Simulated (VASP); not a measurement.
# KNbO3 (Pm-3m) in VASP: further runs

One crystal, KNbO3, is run at these levels: PBEsol, RPBE, revPBE; tasks: relaxation of cell and atoms.

All numbers are computed with VASP 6.6.1; they aren't measurements. Logs are shortened: lines on timing, memory, paths and dates and some standing lists are left out, and cuts for length are marked.

## 1. Starting point

Symmetry: Pm-3m, No. 221, cubic system. Conventional cell: a = 4.029 Å, b = 4.029 Å, c = 4.029 Å, α = 90.00°, β = 90.00°, γ = 90.00°. Nb (site symmetry m-3m) is surrounded by 6 O at 2.01 Å. K (site symmetry m-3m) is surrounded by 12 O at 2.85 Å. O (site symmetry 4/mmm) is surrounded by 2 Nb at 2.01 Å.

Measurements of this composition are mostly on another form, of space group No. 38.

## 2. Relaxation of cell and atoms, PBEsol

INCAR reads:

```
ALGO = Normal
EDIFF = 1E-7
EDIFFG = -0.005
ENCUT = 600
GGA = PS
IBRION = 2
ISIF = 3
ISMEAR = -1
LASPH = True
LCHARG = False
LREAL = False
LWAVE = False
NELM = 100
NSW = 40
PREC = Accurate
SIGMA = 0.05
```

KPOINTS reads:

```
k-points
0
Gamma
  5 5 5
```

POSCAR reads:

```
KNbO3
1.0
    4.0291827800      0.0000000000      0.0000000000
    0.0000000000      4.0291827800      0.0000000000
    0.0000000000      0.0000000000      4.0291827800
Nb K O
1 1 3
Direct
    0.5000000000      0.5000000000      0.5000000000
    0.0000000000      0.0000000000      0.0000000000
    0.5000000000      0.5000000000      0.0000000000
    0.5000000000      0.0000000000      0.5000000000
    0.0000000000      0.5000000000      0.5000000000
```

Potentials or basis: VASP PAW PBE potentials, release 64 (Nb_sv, K_sv, O).

Started as:

```sh
cat potpaw_PBE.64/Nb_sv/POTCAR potpaw_PBE.64/K_sv/POTCAR potpaw_PBE.64/O/POTCAR > POTCAR
mpirun -np 1 vasp_std > vasp.out
```

OUTCAR:

```text
EDIFF = 1E-7
   EDIFFG = -0.005
   ENCUT = 600
   GGA = PS
   IBRION = 2
   ISIF = 3
   ISMEAR = -1
   LASPH = True
   LREAL = False
   NELM = 100
   NSW = 40
   PREC = Accurate

 ion  position               nearest neighbor table
   1  0.500  0.500  0.500-   3 2.01   4 2.01   5 2.01   3 2.01   4 2.01   5 2.01
   2  0.000  0.000  0.000-   3 2.85   4 2.85   5 2.85   4 2.85   5 2.85   3 2.85   5 2.85   5 2.85
                             3 2.85   4 2.85   4 2.85   3 2.85
   3  0.500  0.500  0.000-   1 2.01   1 2.01   2 2.85   2 2.85   2 2.85   2 2.85
   4  0.500  0.000  0.500-   1 2.01   1 2.01   2 2.85   2 2.85   2 2.85   2 2.85
   5  0.000  0.500  0.500-   1 2.01   1 2.01   2 2.85   2 2.85   2 2.85   2 2.85

  LATTYP: Found a simple cubic cell.
 ALAT       =     4.0291827800

  Lattice vectors:

 A1 = (   4.0291827800,   0.0000000000,   0.0000000000)
 A2 = (   0.0000000000,   4.0291827800,   0.0000000000)
 A3 = (   0.0000000000,   0.0000000000,   4.0291827800)

Analysis of symmetry for initial positions (statically):
=====================================================================
 Subroutine PRICEL returns:
 Original cell was already a primitive cell.

 Routine SETGRP: Setting up the symmetry group for a
 simple cubic supercell.

 Subroutine GETGRP returns: Found 48 space group operations
 (whereof 48 operations were pure point group operations)
 out of a pool of 48 trial point group operations.

The static configuration has the point symmetry O_h .

Analysis of symmetry for dynamics (positions and initial velocities):
=====================================================================
 Subroutine PRICEL returns:
 Original cell was already a primitive cell.

 Routine SETGRP: Setting up the symmetry group for a
 simple cubic supercell.

 Subroutine GETGRP returns: Found 48 space group operations
 (whereof 48 operations were pure point group operations)
 out of a pool of 48 trial point group operations.

The dynamic configuration has the point symmetry O_h .

 Subroutine INISYM returns: Found 48 space group operations
 (whereof 48 operations are pure point group operations),
 and found     1 'primitive' translations

----------------------------------------------------------------------------------------

                                     Primitive cell

  volume of cell :      65.4110

  direct lattice vectors                    reciprocal lattice vectors
[... 67 lines left out ...]
   NGXF,Y,Z  is equivalent  to a cutoff of  26.41, 26.41, 26.41 a.u.
 SYSTEM =  unknown system
   PREC   = accura    normal or accurate (medium, high low for compatibility)
   ISTART =      0    job   : 0-new  1-cont  2-samecut
   ICHARG =      2    charge: 1-file 2-atom 10-const
   ISPIN  =      1    spin polarized calculation?
   LNONCOLLINEAR =      F non collinear calculations
   LSORBIT =      F    spin-orbit coupling
   LASPH  =      T    aspherical Exc in radial PAW
   ENCUT  =  600.0 eV  44.10 Ry    6.64 a.u.   8.05  8.05  8.05*2*pi/ulx,y,z
   NELM   =    100;   NELMIN=  2; NELMDL= -5     # of ELM steps
   EDIFF  = 0.1E-06   stopping-criterion for ELM
   LREAL  =      F    real-space projection
   EDIFFG = -.5E-02   stopping-criterion for IOM
   NSW    =     40    number of steps for IOM
   IBRION =      2    ionic relax: 0-MD 1-quasi-New 2-CG
   NFREE  =      1    steps in history (QN), initial steepest desc. (CG)
   ISIF   =      3    stress and relaxation
   ISYM   =      2    0-nonsym 1-usesym 2-fastsym
   POTIM  = 0.5000    time-step for ionic-motion
   TEBEG  =    0.0;   TEEND  =   0.0 temperature during run
   PSTRESS=    0.0 pullay stress
   NELECT =      40.0000    total number of electrons
   NUPDOWN=      -1.0000    fix difference up-down
   EMIN   =  10.00;   EMAX   =-10.00  energy-range for DOS
   EFERMI =   0.00;   METHOD = LEGACY
   ISMEAR =    -1;   SIGMA  =   0.05  broadening in eV -4-tet -1-fermi 0-gaus
   EFERMI_NEDOS =   21; number of points for ismear=-14 and -15
   IALGO  =     38    algorithm
   IMIX   =      4    mixing-type and parameters
     AMIX     =   0.40;   BMIX     =  1.00
     AMIX_MAG =   1.60;   BMIX_MAG =  1.00
  volume/ion in A,a.u.               =      13.08        88.28
  Fermi-wavevector in a.u.,A,eV,Ry     =   1.389562  2.625891 26.271244  1.930882
  Thomas-Fermi vector in A             =   2.513581
   LORBIT       =      0    0 simple, 1 ext, 2 COOP (PROOUT), +10 PAW based schemes
   GGA     = PS    functional components
   LHFCALC =     F    Hartree Fock is set to
   AEXX    =    0.0000 exact exchange contribution
   IVDW    =     0    specifies the selected vdW correction
   LEPSILON=     F    determine dielectric tensor
   LRPA    =     F    only Hartree local field effects (RPA)
 conjugate gradient relaxation of ions
 non-spin polarized calculation
  energy-cutoff  :      600.00
  volume of cell :       65.41
 maximum number of plane-waves:      2203
   NGX = 17   NGY = 17   NGZ = 17

--------------------------------------- Ionic step        1  -------------------------------------------

 number of electron      40.0000011 magnetization

 Free energy of the ion-electron system (eV)
  ---------------------------------------------------
  ext. energy  EPLUGINS =         0.00000000
  ---------------------------------------------------
  free energy    TOTEN  =       -40.66581623 eV

  energy without entropy =      -40.66581617  energy(sigma->0) =      -40.66581620

------------------------ aborting loop because EDIFF is reached ----------------------------------------

  FORCE on cell =-STRESS in cart. coord.  units (eV):
  Direction    XX          YY          ZZ          XY          YZ          ZX
  --------------------------------------------------------------------------------------
  -------------------------------------------------------------------------------------
  Total       -2.3881577     -2.3881577     -2.3881577      0.0000000     -0.0000000      0.0000000
  in kB      -58.4955288    -58.4955288    -58.4955288      0.0000000     -0.0000000      0.0000000
  external PRESSURE =     -58.4955288 kB  Pullay stress =       0.0000000 kB
[... 65 lines left out ...]
--------------------------------------- Ionic step        3  -------------------------------------------

 number of electron      39.9999995 magnetization

 Free energy of the ion-electron system (eV)
  ---------------------------------------------------
  ext. energy  EPLUGINS =         0.00000000
  ---------------------------------------------------
  free energy    TOTEN  =       -40.70591245 eV

  energy without entropy =      -40.70591242  energy(sigma->0) =      -40.70591244

 E-fermi :   4.0154     XC(G=0): -11.1263

 val. band max:        3.1725456492   @ k =   0.4000   0.4000   0.4000
 cond. band min:       4.7949533273   @ k =   0.0000   0.0000   0.0000
 fundamental gap:      1.6224076781
 Fermi energy:         4.0154475627

 k-point     1 :       0.0000    0.0000    0.0000
  band No.  band energies     occupation
      1     -51.4652      2.00000
      2     -27.5813      2.00000
      3     -27.5813      2.00000
      4     -27.5813      2.00000
      5     -23.8277      2.00000
      6     -13.8604      2.00000
[... 291 lines left out ...]
  FREE ENERGIE OF THE ION-ELECTRON SYSTEM (eV)
  ---------------------------------------------------
  free  energy   TOTEN  =       -40.7059124517 eV

  energy  without entropy=      -40.7059124215  energy(sigma->0) =      -40.70591244

 reached required accuracy - stopping structural energy minimisation
```

OSZICAR:

```text
N       E                     dE             d eps       ncg     rms          rms(c)
DAV:   1     0.444369432563E+03    0.44437E+03   -0.24653E+04   480   0.190E+03
DAV:   2    -0.141525453300E+02   -0.45852E+03   -0.45076E+03   576   0.573E+02
DAV:   3    -0.482246850930E+02   -0.34072E+02   -0.33965E+02   792   0.141E+02
[... 34 lines left out ...]
DAV:   7    -0.407059100649E+02    0.38746E-06   -0.31946E-04   624   0.129E-01    0.334E-02
DAV:   8    -0.407059124768E+02   -0.24118E-05   -0.37573E-05   736   0.533E-02    0.126E-02
DAV:   9    -0.407059128653E+02   -0.38853E-06   -0.71551E-06   688   0.199E-02    0.464E-03
DAV:  10    -0.407059123845E+02    0.48077E-06   -0.87223E-07   816   0.605E-03    0.688E-04
DAV:  11    -0.407059124517E+02   -0.67183E-07   -0.61296E-08   376   0.200E-03
   3 F= -.40705912E+02 E0= -.40705912E+02  d E =-.400962E-01
```

Wall time 40 s (1 thread of Intel Xeon Platinum 8488C (Sapphire Rapids), shared host); peak memory 0.19 GiB.

What came out:

- Free energy: -40.7059 eV
- Relaxed volume: 12.66 Å³/atom
- Relaxed cell: a = 3.985 Å, b = 3.985 Å, c = 3.985 Å, α = 90.00°, β = 90.00°, γ = 90.00°
- Space group after relaxing (to 0.05 Å): Pm-3m (No. 221)
- Energy gained by relaxing: 8.0 meV/atom
- Ionic steps: 3
- Pressure after relaxing: 0.0 GPa
- Band gap on the k mesh: 1.62 eV, indirect (least direct gap 2.16 eV)

Step by step:
```tsv
step	energy change (eV)	largest force (eV/Å)	pressure (GPa)	volume (Å³)
1	0.0000	0.0000	-5.85	65.41
2	0.0125	0.0000	7.62	60.99
3	-0.0401	0.0000	-0.04	63.30
```

Final structure:
```xyz
5
Lattice="3.9853 0.0000 0.0000 0.0000 3.9853 0.0000 0.0000 0.0000 3.9853" Properties=species:S:1:pos:R:3 pbc="T T T"
Nb    1.9926    1.9926    1.9926
K     0.0000    0.0000    0.0000
O     1.9926    1.9926    0.0000
O     1.9926    0.0000    1.9926
O     0.0000    1.9926    1.9926
```

Levels at points of the mesh, in eV from the valence-band top:
```tsv
k point	band 16	band 17	band 18	band 19	band 20	band 21	band 22	band 23	band 24
(0.00, 0.00, 0.00)	-0.98	-0.98	-0.54	-0.54	-0.54	1.62	1.62	1.62	5.63
```

Caveat: the PAW data sets were made with another functional, which shifts forces and pressure a little; an odd mesh through Γ misses points on the zone boundary, where band edges often lie. Expect the measured gap to be larger: semilocal functionals such as PBEsol lack the derivative discontinuity.

## 3. Relaxation of cell and atoms, RPBE

Edit INCAR of step 2 so:

```diff
@@ -4,3 +4,3 @@
 ENCUT = 600
-GGA = PS
+GGA = RP
 IBRION = 2
```

KPOINTS is that of step 2.

POSCAR is that of step 2.

Potentials or basis: VASP PAW PBE potentials, release 64 (Nb_sv, K_sv, O).

Started as:

```sh
cat potpaw_PBE.64/Nb_sv/POTCAR potpaw_PBE.64/K_sv/POTCAR potpaw_PBE.64/O/POTCAR > POTCAR
mpirun -np 1 vasp_std > vasp.out
```

Wall time 48 s (1 thread of Intel Xeon Platinum 8488C (Sapphire Rapids), shared host); peak memory 0.18 GiB.

The run converged. Its results:

```
Free energy                            : -36.8499 eV
Relaxed volume                         : 13.35 Å³/atom
Relaxed cell                           : a = 4.056 Å, b = 4.056 Å, c = 4.056 Å, α = 90.00°, β = 90.00°, γ = 90.00°
Space group after relaxing (to 0.05 Å) : Pm-3m (No. 221)
Energy gained by relaxing              : 2.7 meV/atom
Ionic steps                            : 3
Pressure after relaxing                : 0.0 GPa
Band gap on the k mesh                 : 1.60 eV, indirect (least direct gap 2.15 eV)
```

The path:
```csv
step,energy change (eV),largest force (eV/Å),pressure (GPa),volume (Å³)
1,0.0000,0.0000,3.38,65.41
2,-0.0006,0.0000,-3.07,68.06
3,-0.0136,0.0000,-0.01,66.73
```

Final structure:
```cif
data_structure
_symmetry_space_group_name_H-M 'P 1'
_symmetry_Int_Tables_number 1
_cell_length_a 4.0561
_cell_length_b 4.0561
_cell_length_c 4.0561
_cell_angle_alpha 90.000
_cell_angle_beta 90.000
_cell_angle_gamma 90.000
_cell_volume 66.73
loop_
_atom_site_label
_atom_site_type_symbol
_atom_site_fract_x
_atom_site_fract_y
_atom_site_fract_z
_atom_site_occupancy
Nb1 Nb 0.50000 0.50000 0.50000 1
K1 K 0.00000 0.00000 0.00000 1
O1 O 0.50000 0.50000 0.00000 1
O2 O 0.50000 0.00000 0.50000 1
O3 O 0.00000 0.50000 0.50000 1
```

Levels at points of the mesh, in eV from the valence-band top:
```
           k point  band 18  band 19  band 20  band 21  band 22  band 23
(0.00, 0.00, 0.00)    -0.55    -0.55    -0.55     1.60     1.60     1.60
```

Caveat: the PAW data sets were made with another functional, which shifts forces and pressure a little; an odd mesh through Γ misses points on the zone boundary, where band edges often lie.

(Continued in part 2 of 2.)
